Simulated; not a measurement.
Ga$_{2}$Au: checking dH/dP = V

These are results of an electronic-structure code, DFT PBE, scalar-relativistic, plane waves, PAW, not measurements. (420 eV cutoff, 12×12×12 k-mesh, Gaussian smearing of 0.10 eV, no spin polarisation)

Starting point, cell and atoms relaxed:

```xyz
3
Lattice="0.0000 3.1068 3.1068 3.1068 0.0000 3.1068 3.1068 3.1068 0.0000" Properties=species:S:1:pos:R:3 pbc="T T T"
Ga    1.5534    1.5534    1.5534
Ga    4.6602    4.6602    4.6602
Au    0.0000    0.0000    0.0000
```

Cell and atoms were relaxed at each target pressure within the start's symmetry (Fm-3m), at zero temperature; other phases can be more stable under pressure. H = E + PV with P the target; E is the free energy at the smearing used, whose derivative the pressure is, per atom and counted from zero pressure.

Spin–orbit coupling is left out, which can shift energies with elements as heavy as these.

```
P (GPa) V (Å³/atom) E − E0 (meV) H − H0 (meV)
      0       19.991           0.0           0.0
      2       19.415           3.4         245.7
      5       18.767          17.2         602.9
     10       17.919          56.4        1174.9
     20       16.716         166.4        2253.1
     40       15.208         439.9        4236.6
```

**Question.** Thermodynamics gives dH/dP = V along a relaxed path. Integrate V over P by the trapezoid rule and compare with the computed enthalpies.

**Answer.** With 1 eV/Å³ = 160.22 GPa, each step adds the mean volume times ΔP / 160.22:
```tsv
P (GPa)	∫V dP (meV)	H − H0 (meV)	difference (meV)
2	246.0	245.7	0.2
5	603.4	602.9	0.5
10	1175.9	1174.9	1.0
20	2256.8	2253.1	3.7
40	4249.3	4236.6	12.7
```

V(P) curves upward, so the trapezoid rule runs high; integrating a smooth curve through the same points puts that excess at about 12.0 meV at 40 GPa, against the 12.7 meV found.

**Question.** At 40 GPa, how much of the enthalpy change is stored energy and how much is the PV term?

**Answer.** E rises by 440 meV/atom and PV is 40 × 15.208 / 160.22 = 3797 meV/atom, so PV makes 90 % of ΔH. So between rival structures at high pressure a small difference in volume can outweigh the difference in energy: 1 % of this volume is worth 38.0 meV/atom at this pressure.

**Question.** What bulk modulus do the lowest pressures give?

**Answer.** From the pressures that the runs reached, -2.00 GPa (20.650 Å³) and 2.00 GPa (19.415 Å³), B = −ΔP/Δln V = 4.00 / 0.0616 = 65 GPa, a mean over that range.

Timing: 7 of the runs behind this (inputs of 3 atoms) took 10 to 20 s of wall time each (median 11 s), on one thread (processor not recorded). For example: PBE cell relaxation, 20 s. The program was a development build.
